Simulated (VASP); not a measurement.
LiPb:

```xyz
2
Lattice="3.5761 0.0000 0.0000 0.0000 3.5761 0.0000 0.0000 0.0000 3.5761" Properties=species:S:1:pos:R:3 pbc="T T T"
Li    1.7881    1.7881    1.7881
Pb    0.0000    0.0000    0.0000
```

* Program: VASP 6.6.1
* Task: relaxation of cell and atoms
* Functional: PBE
* Dispersion: D3(BJ)
* Potentials or basis: VASP PAW PBE potentials, release 64 (Li_sv, Pb_d)
* Cutoff: 600 eV
* k mesh: 12 × 12 × 12
* Occupations: gaussian, width 0.1 eV
* Spin: no spin polarisation

At the start: pressure -2.3 GPa; volume 22.87 Å³/atom.

Task: How do energy, volume and symmetry change on relaxing?

Result: Over 3 steps the energy falls by 11.8 meV/atom and the volume is 21.32 Å³/atom (-6.8 %); space group Pm-3m (No. 221, to 0.05 Å).

Step by step:
```
step  energy change (eV)  largest force (eV/Å)  pressure (GPa)  volume (Å³)
   1              0.0000                0.0000           -2.28        45.73
   2             -0.0209                0.0000           -0.83        43.62
   3             -0.0235                0.0000           -0.02        42.64
```

Final structure:
```
CELL_PARAMETERS angstrom
3.49364 0.00000 0.00000
0.00000 3.49364 0.00000
0.00000 0.00000 3.49364
ATOMIC_POSITIONS crystal
Li 0.50000 0.50000 0.50000
Pb 0.00000 0.00000 0.00000
```

Caveat: the cutoff is under 1.25 times the usual one of these potentials, so pressure, stress and relaxed cells hold a basis-set (Pulay) error; pairwise dispersion overbinds metals, which lowers pressure and volume.

The PBE+D3(BJ) cell relaxation behind this (2 atoms in its input) took 47 s of wall time on one MPI rank of AMD EPYC 9R45 (Zen 5). The command was `mpirun -np 1 vasp_std > vasp.out`. The host was shared with other jobs, which can slow a run.
